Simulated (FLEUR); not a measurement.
# NbRu (Pm-3m) in FLEUR: notebook

One crystal, NbRu, is run at these levels: r2SCAN; tasks: band structure, equation of state.

Program: FLEUR MaX-R8.1 (later development tree). These are calculated values, not measurements. Logs are shortened: lines on timing, memory, paths and dates and some standing lists are left out, and cuts for length are marked.

## 1. The crystal as given

The structure is cubic, space group Pm-3m (No. 221). The conventional cell has a = 3.184 Å, b = 3.184 Å, c = 3.184 Å, α = 90.00°, β = 90.00°, γ = 90.00°. Ru (site symmetry m-3m) is surrounded by 8 Nb at 2.76 Å. Nb (site symmetry m-3m) is surrounded by 8 Ru at 2.76 Å.

## 2. Band structure, r2SCAN

Contents of inp.xml:

```xml
<?xml version="1.0" encoding="UTF-8" standalone="no"?>
<fleurInput fleurInputVersion="0.39">
   <comment>
      NbRu                                                                                                
   </comment>
   <calculationSetup>
      <cutoffs Kmax="4.1" Gmax="12.7" GmaxXC="12.7" numbands="0"/>
      <scfLoop itmax="80" minDistance="0.0001" maxIterBroyd="30" imix="Anderson" alpha="0.05" precondParam="0.0" spinf="2.0" sdNocoIR="T"/>
      <coreElectrons ctail="F" frcor="F" kcrel="0" coretail_lmax="0"/>
      <xcFunctional name="LibXC" relativisticCorrections="F">
         <LibXCName exchange="mgga_x_r2scan" correlation="mgga_c_r2scan"/>
         <AuxGGA exchange="117" correlation="130"/>
      </xcFunctional>
      <magnetism jspins="1"/>
      <soc l_soc="F" theta="0.0" phi="0.0" spav="F"/>
      <expertModes spex="0" secvar="F"/>
      <geometryOptimization l_f="F" forcealpha="1.0" forcemix="BFGS" epsdisp="0.00001" epsforce="0.00001"/>
      <ldaU l_linMix="F" mixParam="0.05" spinf="1.0"/>
   </calculationSetup>
   <cell>
      <bzIntegration valenceElectrons="29.0" mode="hist" fermiSmearingEnergy="0.00183747">
         <kPointListSelection listName="default-1"/>
         <!-- k-points included here -->
         <xi:include xmlns:xi="http://www.w3.org/2001/XInclude" href="kpts.xml"> </xi:include>
[... 37 lines left out ...]
            <stateOccupation state="(4d5/2)" spinUp="1.200000" spinDown="1.200000"/>
         </electronConfig>
         <energyParameters s="5" p="5" d="4" f="4"/>
         <lo type="SCLO" l="0" n="4" eDeriv="0"/>
         <lo type="SCLO" l="1" n="4" eDeriv="0"/>
         <lo type="SCLO" l="1" n="4" eDeriv="1"/>
         <lo type="SCLO" l="2" n="4" eDeriv="2"/>
         <lo type="SCLO" l="3" n="4" eDeriv="2"/>
      </species>
   </atomSpecies>
   <atomGroups>
      <atomGroup species="Ruthenium (Ru)">
         <relPos label="                   1">1.000/2.000 1.000/2.000 1.000/2.000</relPos>
         <force calculate="T" relaxXYZ="TTT"/>
      </atomGroup>
      <atomGroup species="Niobium (Nb)">
         <relPos label="                   2">.0000000000 .0000000000 .0000000000</relPos>
         <force calculate="T" relaxXYZ="TTT"/>
      </atomGroup>
   </atomGroups>
   <output dos="F" band="F" slice="F">
      <checks vchk="F" cdinf="F"/>
      <bandDOS minEnergy="-.5*Htr" maxEnergy="0.5*Htr" sigma="0.015" storeEVData="T"/>
      <vacuumDOS vacdos="F" integ="F" star="F" nstars="0" locx1="0.0" locy1="0.0" locx2="0.0" locy2="0.0" nstm="0" tworkf="0.0"/>
      <unfoldingBand unfoldBand="F" supercellX="1" supercellY="1" supercellZ="1"/>
      <plotting iplot="0" polar="F">
         <plot TwoD="T" vec1="  1.0  0.0  0.0" vec2="  0.0  1.0  0.0" vec3="  0.0  0.0  1.0" zero="  0.0  0.0  0.0" file="plot"/>
      </plotting>
      <chargeDensitySlicing numkpt="0" minEigenval="0.0" maxEigenval="0.0" nnne="0" pallst="F"/>
      <specialOutput eonly="F"/>
      <moessbauerParams electricFieldGradient="T" isomerShift="T" coreHyperfine="T" valenceHyperfine="T"/>
      <magneticCircularDichroism mcd="F" energyLo="-10.0" energyUp="0.0"/>
   </output>
  <!-- We include the file relax.xml here to enable relaxations (see documentation) -->
  <xi:include xmlns:xi="http://www.w3.org/2001/XInclude" href="relax.xml"> <xi:fallback/> </xi:include>
</fleurInput>
```

Contents of crystal.txt:

```
NbRu
&input cartesian=F /
3.1840000000  0.0000000000  0.0000000000
0.0000000000  3.1840000000  0.0000000000
0.0000000000  0.0000000000  3.1840000000
1.8897261246
1.0 1.0 1.0

2
44 0.5000000000  0.5000000000  0.5000000000
41 0.0000000000  0.0000000000  0.0000000000

&kpt div1=8 div2=8 div3=8 gamma=T /
```

Contents of inp.xml (bands):

```
<?xml version="1.0" encoding="UTF-8" standalone="no"?>
<fleurInput fleurInputVersion="0.39">
   <comment>
      NbRu                                                                                                
   </comment>
   <calculationSetup>
      <cutoffs Kmax="4.1" Gmax="12.7" GmaxXC="12.7" numbands="0"/>
      <scfLoop itmax="80" minDistance="0.0001" maxIterBroyd="30" imix="Anderson" alpha="0.05" precondParam="0.0" spinf="2.0" sdNocoIR="T"/>
      <coreElectrons ctail="F" frcor="F" kcrel="0" coretail_lmax="0"/>
      <xcFunctional name="LibXC" relativisticCorrections="F">
         <LibXCName exchange="mgga_x_r2scan" correlation="mgga_c_r2scan"/>
         <AuxGGA exchange="117" correlation="130"/>
      </xcFunctional>
      <magnetism jspins="1"/>
      <soc l_soc="F" theta="0.0" phi="0.0" spav="F"/>
      <expertModes spex="0" secvar="F"/>
      <geometryOptimization l_f="F" forcealpha="1.0" forcemix="BFGS" epsdisp="0.00001" epsforce="0.00001"/>
      <ldaU l_linMix="F" mixParam="0.05" spinf="1.0"/>
   </calculationSetup>
   <cell>
      <bzIntegration valenceElectrons="29.0" mode="hist" fermiSmearingEnergy="0.00183747">
         <kPointListSelection listName="path-1"/>
         <!-- k-points included here -->
         <xi:include xmlns:xi="http://www.w3.org/2001/XInclude" href="kpts.xml"> </xi:include>
      </bzIntegration>
[... 37 lines left out ...]
         </electronConfig>
         <energyParameters s="5" p="5" d="4" f="4"/>
         <lo type="SCLO" l="0" n="4" eDeriv="0"/>
         <lo type="SCLO" l="1" n="4" eDeriv="0"/>
         <lo type="SCLO" l="1" n="4" eDeriv="1"/>
         <lo type="SCLO" l="2" n="4" eDeriv="2"/>
         <lo type="SCLO" l="3" n="4" eDeriv="2"/>
      </species>
   </atomSpecies>
   <atomGroups>
      <atomGroup species="Ruthenium (Ru)">
         <relPos label="                   1">1.000/2.000 1.000/2.000 1.000/2.000</relPos>
         <force calculate="T" relaxXYZ="TTT"/>
      </atomGroup>
      <atomGroup species="Niobium (Nb)">
         <relPos label="                   2">.0000000000 .0000000000 .0000000000</relPos>
         <force calculate="T" relaxXYZ="TTT"/>
      </atomGroup>
   </atomGroups>
   <output dos="F" band="T" slice="F">
      <checks vchk="F" cdinf="F"/>
      <bandDOS minEnergy="-.5*Htr" maxEnergy="0.5*Htr" sigma="0.015" storeEVData="T"/>
      <vacuumDOS vacdos="F" integ="F" star="F" nstars="0" locx1="0.0" locy1="0.0" locx2="0.0" locy2="0.0" nstm="0" tworkf="0.0"/>
      <unfoldingBand unfoldBand="F" supercellX="1" supercellY="1" supercellZ="1"/>
      <plotting iplot="0" polar="F">
         <plot TwoD="T" vec1="  1.0  0.0  0.0" vec2="  0.0  1.0  0.0" vec3="  0.0  0.0  1.0" zero="  0.0  0.0  0.0" file="plot"/>
      </plotting>
      <chargeDensitySlicing numkpt="0" minEigenval="0.0" maxEigenval="0.0" nnne="0" pallst="F"/>
      <specialOutput eonly="F"/>
      <moessbauerParams electricFieldGradient="T" isomerShift="T" coreHyperfine="T" valenceHyperfine="T"/>
      <magneticCircularDichroism mcd="F" energyLo="-10.0" energyUp="0.0"/>
   </output>
  <!-- We include the file relax.xml here to enable relaxations (see documentation) -->
  <xi:include xmlns:xi="http://www.w3.org/2001/XInclude" href="relax.xml"> <xi:fallback/> </xi:include>
</fleurInput>
```

Potentials or basis: all-electron, FLAPW.

Run with:

```
$ inpgen -f crystal.txt -profile fastHighL
$ # inp.xml edited to the form shown
$ fleur_MPI
$ fleur_MPI   # second run, on inp.xml (bands)
```

The program printed:

```text
Welcome to FLEUR        (www.flapw.de)
      MaX-Release 8.1          (www.max-centre.eu)
 func_ids         498         497         498         497
 MetaGGA potential functional detected - V_tau will be computed
 Auxiliary Potential for radial basis: exchange=         117  correlation=         130
The functional 'Re-regularized SCAN exchange by Furness et al' is an exchange functional, it belongs to the 'MGGA' family and is defined in the reference(s):
[1] J. W. Furness, A. D. Kaplan, J. Ning, J. P. Perdew, and J. Sun.,  J. Phys. Chem. Lett. 11, 8208-8215 (2020)
[2] J. W. Furness, A. D. Kaplan, J. Ning, J. P. Perdew, and J. Sun.,  J. Phys. Chem. Lett. 11, 9248-9248 (2020)
The functional 'Re-regularized SCAN correlation by Furness et al' is a correlation functional, it belongs to the 'MGGA' family and is defined in the reference(s):
[1] J. W. Furness, A. D. Kaplan, J. Ning, J. P. Perdew, and J. Sun.,  J. Phys. Chem. Lett. 11, 8208-8215 (2020)
[2] J. W. Furness, A. D. Kaplan, J. Ning, J. P. Perdew, and J. Sun.,  J. Phys. Chem. Lett. 11, 9248-9248 (2020)
 Using same functional for VXC and EXC

 ========== k-point set info ==========
 Selected k-point list: default-1
 k-point list type: mesh
 8 x 8 x 8
 Number of k points: 35

 ------------Calculation Setup---------------------------
 Number of MPI-tasks      :            1
 Number of PE/node        :            1
 Number of OMP-threads    :            1
 Most efficient MPI parallelization for:
           1           5           7          35
 Additional eigenvalue parallelization possible
 Number of basis functions:          350
 Approximate size of matrices (H+S) per k-point:         0.002 GB
 --------------------------------------------------------
The functional 'Hammer, Hansen, and Norskov' is an exchange functional, it belongs to the 'GGA' family and is defined in the reference(s):
[... 6 lines left out ...]
 Reset of history
 Reset of history
 Iteration:     1   Distance:      32.79017262 me/bohr^3
The functional 'Hammer, Hansen, and Norskov' is an exchange functional, it belongs to the 'GGA' family and is defined in the reference(s):
[1] B. Hammer, L. B. Hansen, and J. K. Nørskov.,  Phys. Rev. B 59, 7413 (1999)
The functional 'Perdew, Burke & Ernzerhof' is a correlation functional, it belongs to the 'GGA' family and is defined in the reference(s):
[1] J. P. Perdew, K. Burke, and M. Ernzerhof.,  Phys. Rev. Lett. 77, 3865 (1996)
[2] J. P. Perdew, K. Burke, and M. Ernzerhof.,  Phys. Rev. Lett. 78, 1396 (1997)
 Using same functional for VXC and EXC
 Iteration:     2   Distance:      30.69368772 me/bohr^3
The functional 'Hammer, Hansen, and Norskov' is an exchange functional, it belongs to the 'GGA' family and is defined in the reference(s):
[1] B. Hammer, L. B. Hansen, and J. K. Nørskov.,  Phys. Rev. B 59, 7413 (1999)
The functional 'Perdew, Burke & Ernzerhof' is a correlation functional, it belongs to the 'GGA' family and is defined in the reference(s):
[1] J. P. Perdew, K. Burke, and M. Ernzerhof.,  Phys. Rev. Lett. 77, 3865 (1996)
[2] J. P. Perdew, K. Burke, and M. Ernzerhof.,  Phys. Rev. Lett. 78, 1396 (1997)
 Using same functional for VXC and EXC
 Iteration:     3   Distance:      29.05398200 me/bohr^3
The functional 'Hammer, Hansen, and Norskov' is an exchange functional, it belongs to the 'GGA' family and is defined in the reference(s):
[1] B. Hammer, L. B. Hansen, and J. K. Nørskov.,  Phys. Rev. B 59, 7413 (1999)
The functional 'Perdew, Burke & Ernzerhof' is a correlation functional, it belongs to the 'GGA' family and is defined in the reference(s):
[1] J. P. Perdew, K. Burke, and M. Ernzerhof.,  Phys. Rev. Lett. 77, 3865 (1996)
[2] J. P. Perdew, K. Burke, and M. Ernzerhof.,  Phys. Rev. Lett. 78, 1396 (1997)
 Using same functional for VXC and EXC
 Iteration:     4   Distance:      19.45160915 me/bohr^3
The functional 'Hammer, Hansen, and Norskov' is an exchange functional, it belongs to the 'GGA' family and is defined in the reference(s):
[1] B. Hammer, L. B. Hansen, and J. K. Nørskov.,  Phys. Rev. B 59, 7413 (1999)
The functional 'Perdew, Burke & Ernzerhof' is a correlation functional, it belongs to the 'GGA' family and is defined in the reference(s):
[1] J. P. Perdew, K. Burke, and M. Ernzerhof.,  Phys. Rev. Lett. 77, 3865 (1996)
[2] J. P. Perdew, K. Burke, and M. Ernzerhof.,  Phys. Rev. Lett. 78, 1396 (1997)
 Using same functional for VXC and EXC
 Iteration:     5   Distance:      10.18790084 me/bohr^3
The functional 'Hammer, Hansen, and Norskov' is an exchange functional, it belongs to the 'GGA' family and is defined in the reference(s):
[1] B. Hammer, L. B. Hansen, and J. K. Nørskov.,  Phys. Rev. B 59, 7413 (1999)
The functional 'Perdew, Burke & Ernzerhof' is a correlation functional, it belongs to the 'GGA' family and is defined in the reference(s):
[1] J. P. Perdew, K. Burke, and M. Ernzerhof.,  Phys. Rev. Lett. 77, 3865 (1996)
[2] J. P. Perdew, K. Burke, and M. Ernzerhof.,  Phys. Rev. Lett. 78, 1396 (1997)
 Using same functional for VXC and EXC
 Iteration:     6   Distance:      15.33333751 me/bohr^3
The functional 'Hammer, Hansen, and Norskov' is an exchange functional, it belongs to the 'GGA' family and is defined in the reference(s):
[1] B. Hammer, L. B. Hansen, and J. K. Nørskov.,  Phys. Rev. B 59, 7413 (1999)
The functional 'Perdew, Burke & Ernzerhof' is a correlation functional, it belongs to the 'GGA' family and is defined in the reference(s):
[1] J. P. Perdew, K. Burke, and M. Ernzerhof.,  Phys. Rev. Lett. 77, 3865 (1996)
[2] J. P. Perdew, K. Burke, and M. Ernzerhof.,  Phys. Rev. Lett. 78, 1396 (1997)
 Using same functional for VXC and EXC
[... 47 lines left out ...]
[2] J. P. Perdew, K. Burke, and M. Ernzerhof.,  Phys. Rev. Lett. 78, 1396 (1997)
 Using same functional for VXC and EXC
 Iteration:    14   Distance:       0.01123493 me/bohr^3
The functional 'Hammer, Hansen, and Norskov' is an exchange functional, it belongs to the 'GGA' family and is defined in the reference(s):
[1] B. Hammer, L. B. Hansen, and J. K. Nørskov.,  Phys. Rev. B 59, 7413 (1999)
The functional 'Perdew, Burke & Ernzerhof' is a correlation functional, it belongs to the 'GGA' family and is defined in the reference(s):
[1] J. P. Perdew, K. Burke, and M. Ernzerhof.,  Phys. Rev. Lett. 77, 3865 (1996)
[2] J. P. Perdew, K. Burke, and M. Ernzerhof.,  Phys. Rev. Lett. 78, 1396 (1997)
 Using same functional for VXC and EXC
 Iteration:    15   Distance:       0.01562230 me/bohr^3
The functional 'Hammer, Hansen, and Norskov' is an exchange functional, it belongs to the 'GGA' family and is defined in the reference(s):
[1] B. Hammer, L. B. Hansen, and J. K. Nørskov.,  Phys. Rev. B 59, 7413 (1999)
The functional 'Perdew, Burke & Ernzerhof' is a correlation functional, it belongs to the 'GGA' family and is defined in the reference(s):
[1] J. P. Perdew, K. Burke, and M. Ernzerhof.,  Phys. Rev. Lett. 77, 3865 (1996)
[2] J. P. Perdew, K. Burke, and M. Ernzerhof.,  Phys. Rev. Lett. 78, 1396 (1997)
 Using same functional for VXC and EXC
 Iteration:    16   Distance:       0.00134724 me/bohr^3
The functional 'Hammer, Hansen, and Norskov' is an exchange functional, it belongs to the 'GGA' family and is defined in the reference(s):
[1] B. Hammer, L. B. Hansen, and J. K. Nørskov.,  Phys. Rev. B 59, 7413 (1999)
The functional 'Perdew, Burke & Ernzerhof' is a correlation functional, it belongs to the 'GGA' family and is defined in the reference(s):
[1] J. P. Perdew, K. Burke, and M. Ernzerhof.,  Phys. Rev. Lett. 77, 3865 (1996)
[2] J. P. Perdew, K. Burke, and M. Ernzerhof.,  Phys. Rev. Lett. 78, 1396 (1997)
 Using same functional for VXC and EXC
 Iteration:    17   Distance:       0.00027159 me/bohr^3
The functional 'Hammer, Hansen, and Norskov' is an exchange functional, it belongs to the 'GGA' family and is defined in the reference(s):
[1] B. Hammer, L. B. Hansen, and J. K. Nørskov.,  Phys. Rev. B 59, 7413 (1999)
The functional 'Perdew, Burke & Ernzerhof' is a correlation functional, it belongs to the 'GGA' family and is defined in the reference(s):
[1] J. P. Perdew, K. Burke, and M. Ernzerhof.,  Phys. Rev. Lett. 77, 3865 (1996)
[2] J. P. Perdew, K. Burke, and M. Ernzerhof.,  Phys. Rev. Lett. 78, 1396 (1997)
 Using same functional for VXC and EXC
 Iteration:    18   Distance:       0.00007416 me/bohr^3

 ********************************************************************
 Run finished successfully
 Stop message:
   all done
 ********************************************************************
```

Run time: 32 s. Hardware: 1 thread of Intel Xeon 6975P-C (Granite Rapids), shared host; peak memory 0.08 GiB.

What came out:

| Quantity | Value |
| --- | --- |
| Free energy | -227288.0479 eV |
| Band gap along the path | none (metal or under the smearing width) |
| Valence electrons inside the program's atomic spheres | Ru 14.45; Nb 10.63 (radii Ru 2.41, Nb 2.41 bohr) |

Levels at the corners of the path, in eV from the Fermi level:
| point | band 11 | band 12 | band 13 | band 14 | band 15 | band 16 | band 17 | band 18 |
| --- | --- | --- | --- | --- | --- | --- | --- | --- |
| Γ | -5.94 | -2.46 | -2.46 | -2.46 | 0.88 | 0.88 | 3.44 | 3.44 |
| X | -3.90 | -2.43 | -2.43 | -2.42 | -1.48 | -0.26 | -0.26 | 1.03 |
| M | -4.16 | -4.16 | -0.24 | 0.12 | 0.90 | 0.90 | 1.35 | 3.33 |
| Γ | -5.94 | -2.46 | -2.46 | -2.46 | 0.88 | 0.88 | 3.44 | 3.44 |
| R | -3.74 | -3.05 | -3.05 | -3.05 | -0.16 | -0.16 | 3.47 | 3.47 |
| X | -3.90 | -2.43 | -2.43 | -2.42 | -1.48 | -0.26 | -0.26 | 1.03 |
| M | -4.16 | -4.16 | -0.24 | 0.12 | 0.90 | 0.90 | 1.35 | 3.33 |
| R | -3.74 | -3.05 | -3.05 | -3.05 | -0.16 | -0.16 | 3.47 | 3.47 |

Core levels (eV from the Fermi level):
| atom | levels |
| --- | --- |
| 1 Ru | 1s1/2 -21924.7, 2s1/2 -3149.3, 2p1/2 -2909.2, 2p3/2 -2778.3, 3s1/2 -552.3, 3p1/2 -459.2, 3p3/2 -437.0, 3d3/2 -272.5, 3d5/2 -268.2 |
| 2 Nb | 1s1/2 -18798.8, 2s1/2 -2627.2, 2p1/2 -2410.3, 2p3/2 -2314.6, 3s1/2 -436.5, 3p1/2 -354.9, 3p3/2 -339.4, 3d3/2 -195.6, 3d5/2 -192.7 |

Caveat: the meta-GGA is that of a development version, with a GGA for the radial functions and cores and without core tails.

(Part 1 of 2 ends here.)
